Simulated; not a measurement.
**TiAl: stiffness from a series of strains**

```
CELL_PARAMETERS angstrom
2.83730 0.00000 0.00000
0.00000 2.83730 0.00000
0.00000 0.00000 4.05910
ATOMIC_POSITIONS crystal
Ti 0.00000 0.00000 0.00000
Al 0.50000 0.50000 0.50000
```

Atoms are numbered in the order listed.

The cell comes from COD entry 1532769, which wasn't checked; take it as a given geometry.

Spin polarisation is left out, and whether a magnetic state lies lower isn't shown here.

Method: DFT, PBEsol, all-electron LAPW, scalar-relativistic.

Numerical set-up: a Γ-centred 12×12×8 k mesh, Fermi–Dirac smearing of 0.05 eV, basis error target 1 meV/atom, no spin polarisation.

The strain is applied along the Cartesian axes of the cell as listed (γ is the engineering shear, twice εxy = εyz = εzx). Fractional coordinates are held (clamped ions).

σ is the change of stress from the unstrained cell, whose pressure is -3.98 GPa (positive in compression); in σ tension is positive, so slopes are stress–strain coefficients at that pressure. In a metal the k mesh adds noise.

Only quantities that a quadratic follows smoothly over the whole series are listed; rougher ones are left out.

| γ | σxy (GPa) | σyz (GPa) |
| --- | --- | --- |
| -0.0200 | -0.97 | -2.29 |
| -0.0100 | -0.47 | -1.12 |
| 0.0000 | 0.00 | 0.00 |
| 0.0200 | 0.79 | 2.09 |

**Question.** Fit the series and read off the stiffness at zero strain.

**Answer.** Least-squares fits y = p0 + p1 x + p2 x² to the rows give σxy (GPa): p1 = 44.1, p2 = -220; σyz (GPa): p1 = 109, p2 = -250.

**Question.** One run, at γ = 0.0100, is withheld. Predict its row.

**Answer.** The fits give 0.42, 1.07; the run gave 0.43, 1.07.

Time and hardware: 5 timed runs behind this (inputs of 2 atoms) needed 13 to 36 s of wall time each (median 14 s), on one thread of AMD EPYC 9R45 (Zen 5) or Arm Neoverse N1. Launch command: `dft run input.yaml --threads 1 --pin off --max-ram 3072MiB --backend cpu --events-out ev --progress --plain --runs-dir out`. The hosts were shared, and the program was a development build.
